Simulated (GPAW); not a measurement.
**GaP in GPAW: the effect of volume scale**

GaP:

```
Ga P
1.0
     3.91707    0.00000    0.00000
    -1.95853    3.39228    0.00000
     0.00000    0.00000    6.45714
Ga P
2 2
Direct
  0.33333 0.66667 0.00005
  0.66667 0.33333 0.50005
  0.33333 0.66667 0.37395
  0.66667 0.33333 0.87395
```

Measurements of this composition are mostly on another form, of space group No. 216.

Alike in all runs:

```yaml
Program: GPAW 26.7.0
Task: dielectric tensor
Functional: LDA
Potentials_or_basis: the program's PAW data sets (release 1.2.1) made for this functional
Cutoff: 500 eV
Basis: pw
k_mesh: 7 × 7 × 4
Occupations: fermi-dirac, width 0.001 eV
Spin: no spin polarisation
```

| volume scale | gap on the mesh (eV) | dielectric constant (mean) |
| --- | --- | --- |
| 1.06 | 1.09 | 10.61 |
| 0.94 | 1.37 | 9.53 |
| 0.96 | 1.36 | 9.63 |
| 0.98 | 1.30 | 9.76 |
| 1 | 1.25 | 9.92 |
| 1.02 | 1.19 | 10.10 |
| 1.04 | ? | ? |

Task: What does the run with volume scale 1.04 give?

Result: gap on the mesh 1.14 eV; dielectric constant 10.32 mean.

Worked out: A parabola through the other rows of the gap on the mesh, of slope -2.87 eV per unit of volume scale there, gives 1.14 eV, against the run's 1.14. A parabola through the other rows of the dielectric constant, of slope 12.4  per unit of volume scale there, gives 10.34 , against the run's 10.32.

Caveats: the long-wavelength limit can be off by a per cent or two; an odd mesh through Γ misses points on the zone boundary, where band edges often lie.

Cost: 7 timed runs behind this (inputs of 4 atoms) took 1.7 to 3.5 min of wall time each (median 2.2 min), on one thread of Arm Neoverse V2 or Intel Xeon Platinum 8375C (Ice Lake). The hosts were shared, so the times are rough.
